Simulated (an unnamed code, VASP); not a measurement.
This is a calculation of MgF2 for the unnamed code.

File input.yaml:

```yaml
crystal:
  lattice:
    - [3.2663447322, 0.0, 0.0]
    - [0.0, 1.4247320083, 3.5187825555]
    - [0.0, -1.4247320083, 3.5187825555]
  atoms:
    - { symbol: Mg, position: [0.5, 0.987118, 0.987118] }
    - { symbol: F, position: [0.5, 0.7001215, 0.7001215] }
    - { symbol: F, position: [0.0, 0.437761, 0.437761] }
hamiltonian:
  xc: pbe
  pseudopotentials: { kind: paw }
kpoints:
  mp_grid: { grid: [8, 10, 10] }
scf:
  occupations: { method: fermi_dirac, width: 0.05 }
output:
  forces: true
  stress: true
  eigenvalues: true
```

Potentials or basis: unnamed-code PAW.

Launch:

```sh
$ dft run input.yaml --threads 2 --pin off --max-ram 5120MiB --backend cpu --events-out ev --progress --plain --runs-dir out
```

Task: Set up the same calculation for VASP 6.6.1. Potentials there: VASP PAW PBE potentials, release 64 (Mg, F).

Result: As run (the cutoff follows the program's own potentials):

The input INCAR:

```
ALGO     = Normal         # electronic algorithm
EDIFF    = 1E-7           # SCF threshold, eV
ENCUT    = 520            # plane-wave cutoff, eV
GGA      = PE             # functional
ISIF     = 2              # what is computed and relaxed
ISMEAR   = -1             # smearing method
LASPH    = T              # aspherical terms in the spheres
LCHARG   = F              # write CHGCAR
LREAL    = F              # projectors in reciprocal space
LWAVE    = F              # write WAVECAR
NBANDS   = 15             # bands
NELM     = 80             # most SCF steps
PREC     = Accurate       # precision mode
SIGMA    = 0.05           # smearing width, eV
```

KPOINTS

```
k-points
0
Gamma
  8 10 10
```

Contents of POSCAR:

```
MgF2
1.0
    3.2663447322      0.0000000000      0.0000000000
    0.0000000000      1.4247320083      3.5187825555
    0.0000000000     -1.4247320083      3.5187825555
Mg F
1 2
Direct
    0.5000000000      0.9871180000      0.9871180000
    0.5000000000      0.7001215000      0.7001215000
    0.0000000000      0.4377610000      0.4377610000
```

Potentials or basis: VASP PAW PBE potentials, release 64 (Mg, F).

The run is started by

```sh
$ cat potpaw_PBE.64/Mg/POTCAR potpaw_PBE.64/F/POTCAR > POTCAR
$ mpirun -np 1 vasp_std > vasp.out
```

Both were run:

|  | VASP | unnamed code | unnamed code less VASP |
| --- | --- | --- | --- |
| gap on the k mesh at the Fermi level (eV) | 5.44 | 5.49 | +0.050 |
| least direct gap on the mesh (eV) | 5.97 | 6.01 | +0.048 |
| pressure (GPa) | -2.6 | -1.7 | +0.84 |
| largest component of the traceless stress (GPa) | 0.32 | 0.31 | -0.004 |
| rms of the force components (eV/Å) | 0.010 | 0.012 | +0.0016 |

Atom by atom the forces differ by 0.005 eV/Å (rms over components). The two sets of potentials don't hold the same shells in valence.

Caveats: the pressure holds a Pulay correction of +0.7 GPa for the finite cutoff (unnamed code). A k mesh can miss the band edges.

How long it took:

- unnamed code: 4.6 s of wall time on 2 threads of an Arm Neoverse V1, started by `dft run input.yaml --threads 2 --pin off --max-ram 5120MiB --backend cpu --events-out ev --progress --plain --runs-dir out`.

Each time is that of a single run on a host shared with other jobs, which can slow it. A run may also have computed things that aren't shown. The unnamed code was a development build. These times show the scale of the cost.
